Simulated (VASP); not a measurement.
Crystal: LiHg.

```xyz
2
Lattice="3.2870 0.0000 0.0000 0.0000 3.2870 0.0000 0.0000 0.0000 3.2870" Properties=species:S:1:pos:R:3 pbc="T T T"
Hg    1.6435    1.6435    1.6435
Li    0.0000    0.0000    0.0000
```

| Item | Value |
| --- | --- |
| Program | VASP 6.6.1 |
| Task | relaxation of cell and atoms |
| Functional | BLYP |
| Potentials or basis | VASP PAW PBE potentials, release 64 (Hg, Li_sv) |
| Cutoff | 600 eV |
| k mesh | 8 × 8 × 8 |
| Occupations | fermi-dirac, width 0.05 eV |
| Spin | no spin polarisation |

At the start: pressure 5.3 GPa; volume 17.76 Å³/atom.

Question: Where does the relaxation end?

Answer: Over 4 steps the energy falls by 40.8 meV/atom and the volume is 20.61 Å³/atom (+16.1 %); space group Pm-3m (No. 221, to 0.05 Å).

Step by step:
```tsv
step	energy change (eV)	largest force (eV/Å)	pressure (GPa)	volume (Å³)
1	0.0000	0.0000	5.34	35.51
2	-0.0680	0.0000	1.84	38.65
3	-0.0814	0.0000	-0.19	41.50
4	-0.0815	0.0000	-0.03	41.22
```

Final structure:
```xyz
2
Lattice="3.4542 0.0000 0.0000 0.0000 3.4542 0.0000 0.0000 0.0000 3.4542" Properties=species:S:1:pos:R:3 pbc="T T T"
Hg    1.7271    1.7271    1.7271
Li    0.0000    0.0000    0.0000
```

Caveat: the cutoff is under 1.25 times the usual one of these potentials, so pressure, stress and relaxed cells hold a basis-set (Pulay) error; the volume moved by over 15 % at a fixed basis, so the end points are rough; the PAW data sets were made with another functional, which shifts forces and pressure a little.

The BLYP cell relaxation behind this (2 atoms in its input) needed 1.9 min (wall time) on one MPI rank of Intel Xeon Platinum 8375C (Ice Lake). Command: `mpirun -np 1 vasp_std > vasp.out`. The host was shared with other jobs.
